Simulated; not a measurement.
Calculated 97Mo NMR of the central transition for Rb₂MoO₄

Cell: a computed structure from the Materials Project (it need not be an observed phase), atoms as given.

Space group C2/m (No. 12); a = 12.8293, b = 6.2234, c = 7.8646 Å, β = 115.87°.

```csv
site,Wyckoff,site symmetry,x,y,z
Rb1,4i,m,0.1547,0.0000,0.7465
Rb3,4i,m,0.5120,0.0000,0.2381
Mo,4i,m,0.8249,0.0000,0.7768
O7,8j,1,0.3580,0.2682,0.9208
O11,4i,m,0.3263,0.0000,0.3717
O13,4i,m,0.9074,0.0000,0.6454
```

One atom of each set is listed; the run and its k-mesh use a cell of 14 atoms with edges of 7.13, 7.13, 7.86 Å.

Level of theory: DFT, r2SCAN, plane waves and PAW, scalar-relativistic, 500 eV cutoff, Γ-centred 5×5×4 k-points, Fermi–Dirac smearing 0.02 eV.

97Mo has I = 5/2 and Q = 255.0 mb (Pyykkö 2018); at 21.1 T its Larmor frequency is ν₀ = 60.1 MHz (from the bare nuclear moment; shielding lowers the observed one by a per cent or two). Only the quadrupole interaction is simulated: positions count from each site's isotropic chemical shift, and shift anisotropy, dipolar and J coupling are left out.

Q: Give C_Q, η, the quadrupolar product P_Q = |C_Q|(1 + η²/3)^½, the second-order isotropic shift and the breadth of the pattern (static powder) for each Mo site.

A: 

```tsv
site	first shell	C_Q (MHz)	η	P_Q (MHz)	δ_QIS (ppm)	breadth (kHz)
Mo	4 O at 1.77 Å	-17.2	0.45	17.8	-525	216
```

δ_QIS = −(ν_Q²/30ν₀²)[I(I+1) − 3/4](1 + η²/3) × 10⁶ ppm with ν_Q = 3|C_Q|/[2I(2I−1)]; it falls as 1/B₀² in ppm, and the breadth as 1/B₀ in kHz.

Without spin–orbit coupling (the program notes it for Mo) the gradients can shift by some per cent, and by up to a factor of two, as the program warns.

Time and hardware: the run behind this (14 atoms in its input) took 52 s on one thread of Intel Xeon 6975P-C (Granite Rapids). Command: `dft run input.yaml --threads 1 --pin off --max-ram 2560MiB --backend cpu --events-out ev --progress --plain --runs-dir out`. The host was shared with other jobs. The program was a development build.
